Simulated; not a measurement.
**Hf2CN (R-3m): zero-pressure volume and bulk modulus with r²SCAN**

An exercise on one series of results from a longer session: the logs are not shown, and one member is left open.

Method: DFT r²SCAN, scalar-relativistic, plane waves, PAW.

1 further run of the same task is left out (it didn't finish). Runs told in other sessions of the task aren't counted.

## Starting point

The structure is trigonal, space group R-3m (No. 166). The conventional cell has a = 3.234 Å, b = 3.234 Å, c = 15.865 Å, α = 90.00°, β = 90.00°, γ = 120.00°. C (site symmetry -3m) is surrounded by 6 Hf at 2.28 Å. Hf (site symmetry 3m) has 3 C at 2.28 Å and 3 N at 2.30 Å in its first shell of neighbours. Around N (site symmetry -3m) lie 6 Hf at 2.30 Å.

Coordinates:

```
C Hf N
1.0
     1.61682    0.93347    5.28830
    -1.61682    0.93347    5.28830
     0.00000   -1.86694    5.28830
C Hf N
1 2 1
Cartesian
  0.0000 0.0000 0.0000
  0.0000 0.0000 11.8769
  0.0000 0.0000 3.9880
  0.0000 0.0000 7.9325
```

An earlier run on this cell at PBE gave 4.73 GPa at 11.972 Å³/atom (8×8×8 mesh), no gap. The cell is compressed at this level.

The first run:

Contents of input.yaml:

```yaml
crystal:
  lattice:
    - [1.6168180621, 0.9334703434, 5.2883049738]
    - [-1.6168180621, 0.9334703434, 5.2883049738]
    - [0.0, -1.8669406868, 5.2883049738]
  atoms:
    - { symbol: C, position: [0.0, 0.0, 0.0] }
    - { symbol: Hf, position: [0.7486296203, 0.7486296203, 0.7486296203] }
    - { symbol: Hf, position: [0.2513703797, 0.2513703797, 0.2513703797] }
    - { symbol: "N", position: [0.5, 0.5, 0.5] }
basis:
  ecutwfc: 500
  ecutrho_ratio: 4
kpoints:
  mp_grid: { grid: [8, 8, 8] }
hamiltonian:
  xc: r2scan
scf:
  occupations: { method: gaussian, width: 0.05 }
output:
  forces: true
  stress: true
  eigenvalues: true
relax:
  f_tol: 0.02
  max_steps: 40
  cell: { stress_tol: 0.2, fix: [volume] }
```

Started as:

```sh
dft run input.yaml --threads 4 --pin off --max-ram 8192MiB --backend cpu --events-out ev --progress --plain --runs-dir out
```

Steps of the session up to this table: At the given cell; Stepping to 12.120 Å³/atom; Stepping to 12.056 Å³/atom; Volume × 0.98 of the new zero; Volume × 1.02 of the new zero; Volume × 0.96 of the new zero; Volume × 1.04 of the new zero.

One of the session's tables, all rows but one given; the rest of the session is left out.

It belongs to the step «Energy and pressure against volume». 

| volume (Å³/atom) | energy (meV/atom) | pressure (GPa) |
| --- | --- | --- |
| 11.573 | 16.95 | 11.66 |
| 11.814 | ? | ? |
| 12.056 | 0.00 | 0.00 |
| 12.297 | 3.83 | -4.99 |
| 12.538 | 14.80 | -9.50 |

Estimate the missing values for volume (Å³/atom) = 11.814.

Worked estimate for «energy (meV/atom)». A straight line through the neighbours (11.573, 16.95) and (12.056, 0.00) gives 16.95 + (0.00 − 16.95) × (11.814 − 11.573) / (12.056 − 11.573) = 8.49; a parabola fitted to 3 rows on both sides gives 4.39.

The run gave: energy (meV/atom): 4.09; pressure (GPa): 5.53. In «energy (meV/atom)» the line misses by +4.40 and the parabola by +0.30.

Wall times with 4 atoms in the input, where recorded: PBE fixed-volume relaxation, 7.9 s; r2SCAN fixed-volume relaxation (7 runs), 19 to 29 s each. They ran on 4 threads of Arm Neoverse V1. This isn't a like-for-like benchmark. The hosts were shared with other jobs. The program was a development build.
